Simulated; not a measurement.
## Calculated ¹⁷O NMR of the central transition for LuPO4

Cell: a structure deposited in the COD (listed for 873 K) whose atoms were relaxed with PBE, the cell held.

Space group I4_1/amd:1 (No. 141); a = 6.8132, c = 5.9814 Å.

| site | Wyckoff | site symmetry | x | y | z |
| --- | --- | --- | --- | --- | --- |
| Lu | 4a | -4m2 | 0.0000 | 0.5000 | 0.2500 |
| P | 4b | -4m2 | 0.0000 | 0.0000 | 0.5000 |
| O | 16h | .m. | 0.0000 | 0.1772 | 0.3372 |

One atom of each set is listed; the run and its k-mesh use a cell of 12 atoms with edges of 5.67, 5.67, 5.67 Å.

Method: Kohn–Sham DFT, PBE, plane waves and PAW, scalar-relativistic, 420 eV cutoff, Γ-centred 5×5×5 k-points, Fermi–Dirac smearing 0.02 eV.

¹⁷O has I = 5/2 and Q = -25.58 mb (Pyykkö 2018); at 11.7 T its Larmor frequency is ν₀ = 67.6 MHz. Only the quadrupole interaction is simulated: positions count from each site's isotropic chemical shift, and J coupling is left out, as are shift anisotropy and dipolar coupling, which fast spinning averages.

**Question.** What does the ¹⁷O spectrum (fast magic-angle spinning) show for each site?

**Answer.** 

| site | first shell | C_Q (MHz) | η | P_Q (MHz) | δ_QIS (ppm) | breadth (kHz) |
| --- | --- | --- | --- | --- | --- | --- |
| O | 1 P at 1.55 Å, 2 Lu at 2.26–2.35 Å | -5.75 | 0.21 | 5.79 | -44.1 | 6.75 |

δ_QIS = −(ν_Q²/30ν₀²)[I(I+1) − 3/4](1 + η²/3) × 10⁶ ppm with ν_Q = 3|C_Q|/[2I(2I−1)]; it falls as 1/B₀² in ppm, and the breadth as 1/B₀ in kHz.

At O V_zz points along its shortest bond, to P (within 4°).

Without spin–orbit coupling the gradients at and beside Lu can be off by some per cent, at some sites by more.

Cost: the run behind this (12 atoms in its input) needed 54 s (wall time) on one thread of Arm Neoverse V1. Command: `dft run input.yaml --threads 1 --pin off --max-ram 2560MiB --backend cpu --events-out ev --progress --plain --runs-dir out`. The host was shared, so the time is rough. The program was a development build.
